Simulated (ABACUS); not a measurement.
# SiO2 (R32) in ABACUS: a series of runs

Aim: see how the results for SiO2 move with the level of theory and the settings. Levels: PBE+D3(BJ), PBE+D3(BJ)+ABC. Tasks: relaxation of cell and atoms.

Everything below comes from runs of ABACUS 3.10.1. Logs are shortened: lines on timing, memory, paths and dates and some standing lists are left out, and cuts for length are marked.

## Step 1: The crystal as given

The structure is trigonal, space group R32 (No. 155). The conventional cell has a = 7.951 Å, b = 7.951 Å, c = 7.850 Å, α = 90.00°, β = 90.00°, γ = 120.00°. Si (site symmetry 2) is surrounded by 4 O at 1.61 to 1.62 Å. O (site symmetry 2) is surrounded by 2 Si at 1.61 Å. O (site symmetry 2) is surrounded by 2 Si at 1.62 Å.

The cell comes from a database or a generator and needn't be the stable form of this composition.

## Step 2: Relaxation of cell and atoms, PBE+D3(BJ)

File INPUT:

```
INPUT_PARAMETERS
suffix              SiO2
calculation         cell-relax
basis_type          lcao
pseudo_dir          ./
orbital_dir         ./
symmetry            1
dft_functional      pbe
ecutwfc             100
pseudo_rcut         7
nspin               1
nbands              29
ks_solver           genelpa
smearing_method     fd
smearing_sigma      0.00367493
scf_thr             1e-07
scf_nmax            100
mixing_type         broyden
mixing_beta         0.7
cal_force           1
cal_stress          1
vdw_method          d3_bj
out_mul             1
relax_nmax          60
force_thr_ev        0.01
relax_method        cg
out_stru            1
stress_thr          0.5
```

File STRU:

```
ATOMIC_SPECIES
Si 28.0850 Si.upf
O 15.9990 O.upf

NUMERICAL_ORBITAL
Si_confined-atom_7au_2s2p1d.orb
O_confined-atom_6au_2s2p1d.orb

LATTICE_CONSTANT
1.8897261246

LATTICE_VECTORS
3.9755720963 2.2952976200 2.6165425814
-3.9755720963 2.2952976200 2.6165425814
0.0000000000 -4.5905952400 2.6165425814

ATOMIC_POSITIONS
Direct

Si
0.0
3
0.2843290800 0.5000000000 0.7156709200 1 1 1
0.5000000000 0.7156709200 0.2843290800 1 1 1
0.7156709200 0.2843290800 0.5000000000 1 1 1

O
0.0
6
0.3335183350 0.6664816650 0.0000000000 1 1 1
0.6664816650 0.0000000000 0.3335183350 1 1 1
0.0000000000 0.3335183350 0.6664816650 1 1 1
0.6905117700 0.5000000000 0.3094882300 1 1 1
0.5000000000 0.3094882300 0.6905117700 1 1 1
0.3094882300 0.6905117700 0.5000000000 1 1 1
```

File KPT:

```
K_POINTS
0
Gamma
4 4 4 0 0 0
```

Potentials or basis: PseudoDojo NC SR 0.4.1 PBE standard, DZP LCAO (the cutoffs set its grid).

Launch:

```
$ OMP_NUM_THREADS=1 mpirun -np 4 abacus > log
```

running log:

```text
ABACUS v3.10.1

               Atomic-orbital Based Ab-initio Computation at UStc

 ------------------------------------------------------------------------------------

 READING GENERAL INFORMATION
                           global_out_dir = OUT.SiO2/
                           global_in_card = INPUT
                               pseudo_dir = ./
                              orbital_dir = ./
                                    DSIZE = 4
                                    GSIZE = 1

 READING UNITCELL INFORMATION
                                    ntype = 2
                  lattice constant (Bohr) = 1.88973
              lattice constant (Angstrom) = 1

 READING ATOM TYPE 1
                               atom label = Si
                      L=0, number of zeta = 2
                      L=1, number of zeta = 2
                      L=2, number of zeta = 1
             number of atom for this type = 3

 READING ATOM TYPE 2
                               atom label = O
                      L=0, number of zeta = 2
                      L=1, number of zeta = 2
                      L=2, number of zeta = 1
             number of atom for this type = 6

                        TOTAL ATOM NUMBER = 9
DIRECT COORDINATES
    atom                   x                   y                   z     mag                  vx                  vy                  vz
taud_Si1            0.2843290800        0.5000000000        0.7156709200  0.0000        0.0000000000        0.0000000000        0.0000000000
taud_Si2            0.5000000000        0.7156709200        0.2843290800  0.0000        0.0000000000        0.0000000000        0.0000000000
taud_Si3            0.7156709200        0.2843290800        0.5000000000  0.0000        0.0000000000        0.0000000000        0.0000000000
taud_O1            0.3335183350        0.6664816650        0.0000000000  0.0000        0.0000000000        0.0000000000        0.0000000000
taud_O2            0.6664816650        0.0000000000        0.3335183350  0.0000        0.0000000000        0.0000000000        0.0000000000
taud_O3            0.0000000000        0.3335183350        0.6664816650  0.0000        0.0000000000        0.0000000000        0.0000000000
taud_O4            0.6905117700        0.5000000000        0.3094882300  0.0000        0.0000000000        0.0000000000        0.0000000000
taud_O5            0.5000000000        0.3094882300        0.6905117700  0.0000        0.0000000000        0.0000000000        0.0000000000
taud_O6            0.3094882300        0.6905117700        0.5000000000  0.0000        0.0000000000        0.0000000000        0.0000000000
[... 4 lines left out ...]
 Lattice vectors: (Cartesian coordinate: in unit of a_0)
             +3.97557             +2.2953            +2.61654
             -3.97557             +2.2953            +2.61654
                   +0             -4.5906            +2.61654
 Reciprocal vectors: (Cartesian coordinate: in unit of 2 pi/a_0)
            +0.125768          +0.0726122           +0.127395
            -0.125768          +0.0726122           +0.127395
                   +0           -0.145224           +0.127395
 The esolver type has been set to : ksdft_lcao

                PAO radial cut off (Bohr) = 7

 Read in pseudopotential file is Si.upf
                     pseudopotential type = NC
          exchange-correlation functional = PBE
                 nonlocal core correction = 1
                        valence electrons = 4
                                     lmax = 2
                           number of zeta = 2
                     number of projectors = 6
                           L of projector = 0
[... 5 lines left out ...]
                PAO radial cut off (Bohr) = 7

 Read in pseudopotential file is O.upf
                     pseudopotential type = NC
          exchange-correlation functional = PBE
                 nonlocal core correction = 1
                        valence electrons = 6
                                     lmax = 2
                           number of zeta = 2
                     number of projectors = 5
                           L of projector = 0
                           L of projector = 0
                           L of projector = 1
                           L of projector = 1
                           L of projector = 2
     initial pseudo atomic orbital number = 36

 SETUP THE ELECTRONS NUMBER
            electron number of element Si = 4
      total electron number of element Si = 12
             electron number of element O = 6
       total electron number of element O = 36
            AUTOSET number of electrons:  = 48
                           occupied bands = 24
                                   NLOCAL = 117
                                   NBANDS = 29
                                   NBANDS = 29
                                   NLOCAL = 117

 SETUP THE PLANE WAVE BASIS
[... 38 lines left out ...]
                   Input type of k points = Monkhorst-Pack(Gamma)
                                   nkstot = 64
                       right hand lattice = 1
(for reciprocal lattice: )
                             BRAVAIS TYPE = 7
                     BRAVAIS LATTICE NAME = 07. Rhombohedral (Trigonal) cell
                                    ibrav = 7
                       right hand lattice = 1
(for k-lattice: )
                             BRAVAIS TYPE = 7
                     BRAVAIS LATTICE NAME = 07. Rhombohedral (Trigonal) cell
                                    ibrav = 7
                       right hand lattice = 1
                        ROTATION MATRICES = 12
                               nkstot_ibz = 13
K-POINTS REDUCTION ACCORDING TO SYMMETRY
     IBZ    DIRECT_X    DIRECT_Y    DIRECT_Z  WEIGHT  ibz2bz
       1  0.00000000  0.00000000  0.00000000  0.0156       0
       2  0.25000000  0.00000000  0.00000000  0.0938       1
       3  0.50000000  0.00000000  0.00000000  0.0469       2
       4  0.25000000  0.25000000  0.00000000  0.0938       5
       5  0.50000000  0.25000000  0.00000000  0.1875       6
       6 -0.25000000  0.25000000  0.00000000  0.0938       7
       7  0.50000000  0.50000000  0.00000000  0.0469      10
       8  0.25000000  0.25000000  0.25000000  0.0312      21
       9  0.50000000  0.25000000  0.25000000  0.0938      22
      10  0.25000000  0.25000000 -0.25000000  0.0938      23
      11  0.50000000  0.50000000  0.25000000  0.0938      26
      12  0.50000000  0.25000000 -0.25000000  0.0938      27
      13  0.50000000  0.50000000  0.50000000  0.0156      42

                               nkstot now = 13
[... K-POINTS DIRECT COORDINATES: 13 rows ...]

           k-point number in this process = 13
       minimum distributed K point number = 13
[... stars of the k points ...]

[... K-POINTS CARTESIAN COORDINATES: 13 rows ...]

[... K-POINTS DIRECT COORDINATES: 13 rows ...]

 SETUP PLANE WAVES FOR WAVE FUNCTIONS
     energy cutoff for wavefunc (unit:Ry) = 100
              fft grid for wave functions = [ 64, 64, 64 ]
                    number of plane waves = 19643
                         number of sticks = 883

 PARALLEL PW FOR WAVE FUNCTIONS
     PROC   COLUMNS(POT)             PW
        1            221           4912
        2            220           4909
        3            221           4911
        4            221           4911
 --------------- sum -------------------
        4            883          19643

 SET NONLOCAL PSEUDOPOTENTIAL PROJECTORS
 SET NONLOCAL PSEUDOPOTENTIAL PROJECTORS
 max number of nonlocal projetors among all species is 6

 -------------------------------------------
 STEP OF RELAXATION : 1
 -------------------------------------------

DFT-D3 Dispersion correction parameters autoset
----------------------------------
 Parameters  Original   Autoset
----------------------------------
         s6    default     1.0000
         s8    default     0.7875
         a1    default     0.4289
         a2    default     4.4407
----------------------------------
XC functional: pbe

 SETUP SEARCHING RADIUS FOR PROGRAM TO SEARCH ADJACENT ATOMS
                  longest orb rcut (Bohr) = 7
   longest nonlocal projector rcut (Bohr) = 1.94
                     search radius (Bohr) = 17.9
              searching radius is (Bohr)) = 17.9
         searching radius unit is (Bohr)) = 1.89
                         PeriodicBoundary = 1
                        Radius(unit:lat0) = 9.46
                                   glayer = [ 3, 3, 3 ]
                             glayer_minus = [ 2, 2, 2 ]

Find the coordinate range of the input atom(unit:lat0).
                                  min_tau = [ -17.4, -20.7, -13.1 ]
                                  max_tau = [ 18.6, 20.7, 19.6 ]
                                BoxNumber = [ 5, 5, 5 ]

 SETUP EXTENDED REAL SPACE GRID FOR GRID INTEGRATION
                          real space grid = [ 64, 64, 64 ]
                 big cell numbers in grid = [ 16, 16, 16 ]
             meshcell numbers in big cell = [ 4, 4, 4 ]
                        extended fft grid = [ 12, 12, 12 ]
                dimension of extened grid = [ 41, 41, 41 ]
                            UnitCellTotal = 27
              Atom number in sub-FFT-grid = 9
    Local orbitals number in sub-FFT-grid = 117
                                ParaV.nnr = 38023
                                 init_chg = atomic

 LCAO ALGORITHM --------------- ION=   1  ELEC=   1--------------------------------

 Density error is 0.202623499061
----------------------------------------------------------
     Energy           Rydberg                 eV
----------------------------------------------------------
 E_KohnSham     -223.6589258062      -3043.0357995229
 E_Harris       -206.3281816149      -2807.2389279409
 E_Fermi        0.1341690923         1.8254641506
----------------------------------------------------------
[... 1526 lines left out ...]
 Lattice vectors: (Cartesian coordinate: in unit of a_0)
            +3.979214           +2.297400           +2.642516
            -3.979214           +2.297400           +2.642516
            -0.000000           -4.594800           +2.642516
 Reciprocal vectors: (Cartesian coordinate: in unit of 2 pi/a_0)
            +0.125653           +0.072546           +0.126142
            -0.125653           +0.072546           +0.126142
            +0.000000           -0.145092           +0.126142

 -------------------------------------------
[... 28 further ionic steps ...]
 STEP OF RELAXATION : 43
 -------------------------------------------

[... set-up of the moved cell ...]

 LCAO ALGORITHM --------------- ION=  43  ELEC=   1--------------------------------
[... 1490 lines left out ...]
 Largest gradient in stress is 0.276529 kbar.
 Threshold is 0.500000 kbar.

 Relaxation is converged!

 --------------------------------------------
 !FINAL_ETOT_IS -3054.5803505710414356 eV
 --------------------------------------------
```

Run time: 3.4 min. Hardware: 4 MPI ranks of Intel Xeon 6975P-C (Granite Rapids), shared host; peak memory 0.6 GiB.

Results:

| Item | Value |
| --- | --- |
| Free energy | -3054.5804 eV |
| Relaxed volume | 15.90 Å³/atom |
| Relaxed cell | a = 5.274 Å, b = 5.274 Å, c = 5.274 Å, α = 97.01°, β = 97.01°, γ = 97.01° |
| Space group after relaxing (to 0.05 Å) | R32 (No. 155) |
| Energy gained by relaxing | 22.2 meV/atom |
| Ionic steps | 55 |
| Pressure after relaxing | 0.0 GPa |
| Largest force after relaxing | 0.010 eV/Å |
| Mulliken charges | Si +0.36; O -0.18, -0.15, -0.13, -0.21, -0.19, -0.24 e |
| Dispersion energy per atom | -0.109 eV |

Forces in eV/Å, atoms in the order of the input:
```
Si  -0.002 -0.004  0.000
Si  -0.002  0.004  0.000
Si   0.004  0.000  0.000
O   -0.010  0.000  0.000
O    0.005  0.008  0.000
O    0.005 -0.008  0.000
O    0.003  0.005  0.000
O    0.003 -0.005  0.000
O   -0.006  0.000  0.000
```

Step by step:
```csv
step,energy change (eV),largest force (eV/Å),pressure (GPa),volume (Å³)
1,0.0000,1.0459,6.10,143.26
3,-0.1565,0.1991,-0.72,148.60
5,-0.1670,0.2371,-0.65,147.73
7,-0.1739,0.1732,-0.31,146.89
9,-0.1807,0.1654,0.10,145.69
11,-0.1904,0.0749,-0.09,145.16
13,-0.1915,0.0785,-0.23,145.26
15,-0.1931,0.0828,-0.11,144.94
17,-0.1957,0.0623,-0.11,144.50
19,-0.1962,0.0516,-0.25,144.49
21,-0.1964,0.0481,-0.21,144.41
23,-0.1966,0.0478,-0.14,144.32
25,-0.1969,0.0473,-0.09,144.21
27,-0.1973,0.0446,-0.07,144.10
29,-0.1977,0.0390,-0.06,143.96
31,-0.1983,0.0335,-0.06,143.79
33,-0.1987,0.0282,-0.11,143.66
35,-0.1988,0.0223,-0.05,143.58
37,-0.1989,0.0236,-0.03,143.51
39,-0.1990,0.0207,-0.04,143.47
41,-0.1992,0.0196,-0.03,143.40
43,-0.1993,0.0173,-0.04,143.35
45,-0.1993,0.0150,-0.02,143.29
47,-0.1994,0.0139,-0.02,143.24
49,-0.1994,0.0304,-0.04,143.20
51,-0.1995,0.0145,-0.03,143.15
53,-0.1995,0.0106,-0.02,143.13
55,-0.1995,0.0097,-0.01,143.10
```

Final structure:
```
CELL_PARAMETERS angstrom
3.95041 2.28077 2.64711
-3.95041 2.28077 2.64711
0.00000 -4.56154 2.64711
ATOMIC_POSITIONS crystal
Si 0.28230 0.50000 0.71770
Si 0.50000 0.71770 0.28230
Si 0.71770 0.28230 0.50000
O 0.32200 0.67800 0.00000
O 0.67800 0.00000 0.32200
O 0.00000 0.32200 0.67800
O 0.69849 0.50000 0.30151
O 0.50000 0.30151 0.69849
O 0.30151 0.69849 0.50000
```

Caveat: the atomic orbitals were generated for these runs and aren't a published set; Mulliken charges move with the basis; the basis of atomic orbitals isn't converged, which shifts pressures, moduli and gaps.

## Step 3: Relaxation of cell and atoms, PBE+D3(BJ)+ABC

Changes to INPUT since step 2:

```diff
@@ -22,2 +22,3 @@
 vdw_method          d3_bj
+vdw_abc             1
 out_mul             1
```

STRU is that of step 2.

KPT is that of step 2.

Potentials or basis: PseudoDojo NC SR 0.4.1 PBE standard, DZP LCAO (the cutoffs set its grid).

Launch:

```
$ OMP_NUM_THREADS=1 mpirun -np 4 abacus > log
```

Wall time 3.5 min (4 MPI ranks of Intel Xeon 6975P-C (Granite Rapids), shared host); peak memory 0.52 GiB.

The run converged. Its results:

```yaml
Free_energy: -3054.5409 eV
Relaxed_volume: 15.93 Å³/atom
Relaxed_cell: a = 5.278 Å, b = 5.278 Å, c = 5.278 Å, α = 97.05°, β = 97.05°, γ = 97.05°
Space_group_after_relaxing_to_0.05_Å: R32 (No. 155)
Energy_gained_by_relaxing: 22.1 meV/atom
Ionic_steps: 36
Pressure_after_relaxing: 0.0 GPa
Largest_force_after_relaxing: 0.010 eV/Å
Mulliken_charges: Si +0.36; O -0.18, -0.15, -0.13, -0.21, -0.19, -0.24 e
Dispersion_energy_per_atom: -0.104 eV
```

Forces on the atoms (eV/Å):
```
Si  -0.005 -0.009  0.000
Si  -0.005  0.009  0.000
Si   0.010  0.000  0.000
O   -0.008  0.000  0.000
O    0.004  0.007  0.000
O    0.004 -0.007  0.000
O    0.003  0.006  0.000
O    0.003 -0.006  0.000
O   -0.006  0.000  0.000
```

Step by step:
```
step  energy change (eV)  largest force (eV/Å)  pressure (GPa)  volume (Å³)
   1              0.0000                1.0458            6.20       143.26
   2              0.1598                0.8838           -8.56       156.90
   3             -0.1591                0.1935           -0.70       148.67
   4             -0.1591                0.1935           -0.70       148.67
   5             -0.1689                0.2372           -0.63       147.83
   6             -0.1690                0.2647           -0.63       147.77
   7             -0.1756                0.1672           -0.29       147.01
   8             -0.1786                0.1900            0.14       146.03
   9             -0.1820                0.1679            0.13       145.78
  10             -0.1903                0.1050            0.07       145.04
  11             -0.1916                0.0624           -0.08       145.21
  12             -0.1923                0.0698           -0.27       145.43
  13             -0.1931                0.0565           -0.16       145.25
  14             -0.1933                0.1206           -0.06       145.09
  15             -0.1942                0.0968            0.01       144.87
  16             -0.1962                0.1063            0.23       144.19
  17             -0.1974                0.0545           -0.11       144.32
  18             -0.1974                0.0609           -0.21       144.36
  19             -0.1979                0.0251           -0.24       144.24
  20             -0.1980                0.0998           -0.29       144.07
  21             -0.1984                0.0524           -0.19       143.97
  22             -0.1985                0.0325           -0.06       143.84
  23             -0.1986                0.0318           -0.02       143.80
  24             -0.1987                0.0299            0.08       143.67
  25             -0.1988                0.0266            0.06       143.65
  26             -0.1991                0.0297           -0.02       143.58
  27             -0.1992                0.0153           -0.04       143.56
  28             -0.1992                0.0190           -0.07       143.53
  29             -0.1992                0.0150           -0.07       143.52
  30             -0.1992                0.0105           -0.06       143.48
  31             -0.1992                0.0105           -0.05       143.48
  32             -0.1992                0.0104           -0.02       143.45
  33             -0.1993                0.0106           -0.02       143.44
  34             -0.1993                0.0111           -0.02       143.42
  35             -0.1993                0.0104           -0.02       143.42
  36             -0.1993                0.0098           -0.02       143.39
```

Final structure:
```
Si O
1.0
     3.95451    2.28314    2.64700
    -3.95451    2.28314    2.64700
     0.00000   -4.56627    2.64700
Si O
3 6
Direct
  0.28246 0.50000 0.71754
  0.50000 0.71754 0.28246
  0.71754 0.28246 0.50000
  0.32235 0.67765 0.00000
  0.67765 0.00000 0.32235
  0.00000 0.32235 0.67765
  0.69825 0.50000 0.30175
  0.50000 0.30175 0.69825
  0.30175 0.69825 0.50000
```

Caveat: the atomic orbitals were generated for these runs and aren't a published set; Mulliken charges move with the basis; the basis of atomic orbitals isn't converged, which shifts pressures, moduli and gaps.
